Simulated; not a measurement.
The system is NaCrO2.

```xyz
4
Lattice="1.4954 0.8634 5.2541 -1.4954 0.8634 5.2541 0.0000 -1.7267 5.2541" Properties=species:S:1:pos:R:3 pbc="T T T"
Cr    0.0000    0.0000    0.0000
Na    0.0000    0.0000    7.8812
O     0.0000    0.0000   11.5507
O     0.0000    0.0000    4.2116
```

The cell is a database's computed one.

| Property | Result |
| --- | --- |
| Program | unnamed code |
| Task | relaxation of cell and atoms |
| Functional | PBEsol |
| Dispersion | D3(BJ) |
| Potentials or basis | built-in PAW |
| Cutoff | 420 eV (not typed: the program's choice for these potentials) |
| k mesh | 10 × 10 × 10 |
| Occupations | fermi-dirac, width 0.05 eV |
| Spin | collinear spin, ferromagnetic start |
| Starting moments | [3.0, 0.0, 0.0, 0.0] μB |

At the start: volume 10.18 Å³/atom.

Task: How do energy, volume and symmetry change on relaxing?

Result: It ends after 7 steps and the volume is 9.87 Å³/atom (-3.0 %); space group R-3m (No. 166, to 0.05 Å); moment 3.00 μB per cell.

The path:
```tsv
step	energy change (eV)	largest force (eV/Å)	volume (Å³)
1	0.0000	0.3292	40.70
2	-0.0206	0.1217	40.04
3	-0.0268	0.0097	39.50
4	-0.0267	0.0003	39.52
5	-0.0224	0.0011	39.52
6	-0.0226	0.0011	39.47
7	-0.0225	0.0011	39.47
```

Final structure:
```cif
data_structure
_symmetry_space_group_name_H-M 'P 1'
_symmetry_Int_Tables_number 1
_cell_length_a 5.4643
_cell_length_b 5.4643
_cell_length_c 5.4643
_cell_angle_alpha 31.467
_cell_angle_beta 31.467
_cell_angle_gamma 31.467
_cell_volume 39.47
loop_
_atom_site_label
_atom_site_type_symbol
_atom_site_fract_x
_atom_site_fract_y
_atom_site_fract_z
_atom_site_occupancy
Cr1 Cr 0.00000 0.00000 0.00000 1
Na1 Na 0.50000 0.50000 0.50000 1
O1 O 0.73255 0.73255 0.73255 1
O2 O 0.26745 0.26745 0.26745 1
```

Caveat: the plane-wave basis is chosen anew once the cell has moved, so the energies of steps on either side of that aren't comparable; the pressure holds a Pulay correction of +0.7 GPa for the finite cutoff; a cell with one magnetic atom can't hold antiferromagnetic order, which such compounds often take; the PAW data sets come from PBE, with cores solved anew for the run's functional, which leaves a small shift of forces and pressure.

Cost: the PBEsol+D3(BJ) cell relaxation behind this (4 atoms in its input) took 26 s of wall time on 2 threads of Intel Xeon Platinum 8488C (Sapphire Rapids), with a peak memory of 0.55 GiB. The command was `dft run input.yaml --threads 2 --pin off --max-ram 5632MiB --backend cpu --events-out ev --progress --plain --runs-dir out`. The host was shared, and the program was a development build.
